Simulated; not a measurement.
ZnS: from supercell energies to defect levels (N interstitial)

Method: DFT PBE, scalar-relativistic, plane waves, PAW. Run with 420 eV cutoff, 2×2×2 k-mesh, shifted by half a step, Gaussian smearing of 0.01 eV, collinear spin in charge 0, -2 alone.

Host crystal, relaxed:

```xyz
2
Lattice="0.0000 2.7212 2.7212 2.7212 0.0000 2.7212 2.7212 2.7212 0.0000" Properties=species:S:1:pos:R:3 pbc="T T T"
Zn    0.0000    0.0000    0.0000
S     1.3606    1.3606    1.3606
```

The N interstitial was set at (0.750, 0.750, 0.750) of the host cell, in a supercell of 32 sites (645 Å³), relaxed at fixed cell in each charge q, from a start with the atoms near it displaced at random. In charges -2, -1 some atom moved by up to 1.8 Å, so the relaxed defect can differ in kind from the start: near the site, 4 Zn at 2.36 Å, 6 S at 2.72 Å became 1 S at 1.68 Å, 1 Zn at 1.89 Å, 1 Zn at 1.91 Å (charge -2); 1 S at 1.68 Å, 1 Zn at 1.89 Å, 1 Zn at 1.91 Å (charge -1). The host's Kohn–Sham gap is 2.02 eV and its static dielectric constant 9.4 (mean). For each charge: the supercell's free energy over the neutral one with q electrons exchanged at the valence band top, F(q) − F(0) + qE_v; the image-charge term; and the term that aligns the potential far from the defect with the host's.

| q | F(q) − F(0) + qE_v (eV) | image charge (eV) | alignment (eV) |
| --- | --- | --- | --- |
| 0 | 0.000 | 0.000 | 0.000 |
| -1 | -0.419 | 0.257 | -0.105 |
| -2 | 2.801 | 1.027 | -0.396 |

Problem. Add the terms and find the levels between neighbouring charges, ε(q/q′) = [A(q′) − A(q)]/(q − q′), with and without the two corrections.

Solution. A(q): 0.000 eV for 0, -0.267 eV for -1, 3.432 eV for -2.
```json
{"level": "(0/-1)", "corrected (eV over E_v)": "-0.27", "uncorrected (eV)": "-0.42"}
{"level": "(-1/-2)", "corrected (eV over E_v)": "3.70", "uncorrected (eV)": "3.22"}
```

As a check, a point charge in a simple cubic cell of this volume has q²αe²/(2εL) = 0.252 q² eV (e² = 14.40 eV Å, α = 2.837, L = 8.64 Å); the shape of the real cell can change it somewhat. The term grows as q², so it pushes donor levels down and acceptor levels up. The program doubts the alignment for q = -1, so levels beside it are uncertain by about that term.

Problem. Which of these charges is lowest with the Fermi level at the valence band top, at mid-gap and at the conduction band bottom?

Solution. The line A(q) + qE_F that lies lowest gives the charge: -1 at E_F = 0.00 eV, -1 at E_F = 1.01 eV, -1 at E_F = 2.02 eV. (0/-1) and (-1/-2) fall outside this Kohn–Sham gap, so the change of charge isn't reached within it; the real gap is usually wider and may hold a localised level, while a level that comes from a carrier in the host's bands only marks the band edge and moves with it. In charge -2 the cell has partly filled levels, from a carrier spread over the host's bands, a defect level that the small cell broadens into a band, or a degenerate defect level, so the levels beside it are doubtful. In charge -2 the extra carrier may sit in the host's bands, sampled away from their edge; a term of -1.68 eV would put the level beside it at that edge (it also undoes corrections that don't apply to a spread carrier) and isn't included above. Charges beyond those computed could lie lower near the band edges.

Problem. The neutral defect forms at 5.57 eV with atoms taken from and returned to the elements. What are the formation energies at those three Fermi levels, and what share of sites would hold the defect at 1200 K with E_F at mid-gap, if the host still stood at that temperature?

Solution. E_f = E_f(0) + A(q) + qE_F = 5.30, 4.29, 3.28 eV. In the dilute limit the share is exp(−E_f/k_BT) = exp(−4.291/0.1034) = 9.6×10⁻¹⁹, leaving out degeneracy and vibrational entropy. This is the N-rich limit; a poorer supply of N, or a competing compound of it, raises E_f. The small cell and the narrow Kohn–Sham gap leave errors of tenths of an eV or more, which change the share by orders of magnitude.

Among the computed charges, the singly negative state is favoured across the gap, and its short N–S contact of 1.68 Å indicates that nitrogen has bonded to a lattice sulfur rather than remaining an isolated interstitial. Counted as an N–S unit in place of a sulfide ion, this state has fourteen valence electrons, as in peroxide: the π* shell is full and a single bond remains. A further electron would have to enter the strongly antibonding σ* orbital, so it goes to the host instead, which explains why the listed distances are the same in charge -2.

The position of (0/-1) is less telling. The large rearrangement is reported only for the negative charges, so the neutral cell may have stayed in a metastable structure. If so, a neutral N–S configuration of lower energy would raise this level, possibly into the gap, while leaving the formation energy of the -1 state unchanged. That energy remains high even in the N-rich limit, largely because incorporation must pay for breaking the very strong bond of N₂.

Cost: 7 of the runs behind this (inputs of 2 to 33 atoms) took 4 s to 8.5 min of wall time each (median 25 s), on 1 to 10 threads of various AMD EPYC, Arm Neoverse and Intel Xeon processors (where recorded). Among them: PBE single point (32 atoms), 16 s on 4 threads; PBE relaxation (3 runs, 33 atoms), 2.2 to 8.5 min each on 4 threads. Launch command of the longest: `dft run input.yaml --threads 4 --pin off --max-ram 10240MiB --backend cpu --events-out ev --progress --plain --runs-dir out`. The times give a sense of scale, and aren't a controlled comparison. Some machines were shared, and the program was a development build.
